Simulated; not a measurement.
Single sheet of SnO:

```xyz
4
Lattice="3.8206 0.0000 0.0000 0.0000 3.8206 0.0000 0.0000 0.0000 30.6349" Properties=species:S:1:pos:R:3 pbc="T T F"
Sn    2.8654    0.9551   14.1354
O     0.9551    0.9551   15.3175
O     2.8654    2.8654   15.3175
Sn    0.9551    2.8654   16.4995
```

All numbers below come from an electronic-structure code, DFT PBE+D3(BJ), scalar-relativistic, plane waves, PAW. Cutoff 420 eV; k points 6×6×1 on the computed 8-atom cell (Γ-centred); Gaussian smearing, width 0.02 eV; no spin polarisation. No periodic images along c.

Two copies are stacked at this cell; shifts count in fractions of a and b, turns are about the origin, and heights relax. Binding counts from two free sheets, negative where bound; one atom of each layer keeps its place in the plane.

(1) Order the stackings from most to least strongly bound.
A. Upper layer shifted by (0, 0)
B. Upper layer shifted by (0.5, 0.5)
C. Upper layer shifted by (0.5, 0)

## Answers

(1) A (-32.4 meV/Å²), C (-12.3 meV/Å²), B (-7.0 meV/Å²).

Cost: 5 of the runs behind this (inputs of 4 to 8 atoms) took 27 to 94 s of wall time each (median 70 s), on 2 threads of Intel Xeon 6975P-C (Granite Rapids) or Intel Xeon at 2.7 GHz. The hosts were shared with other jobs. The program was a development build.
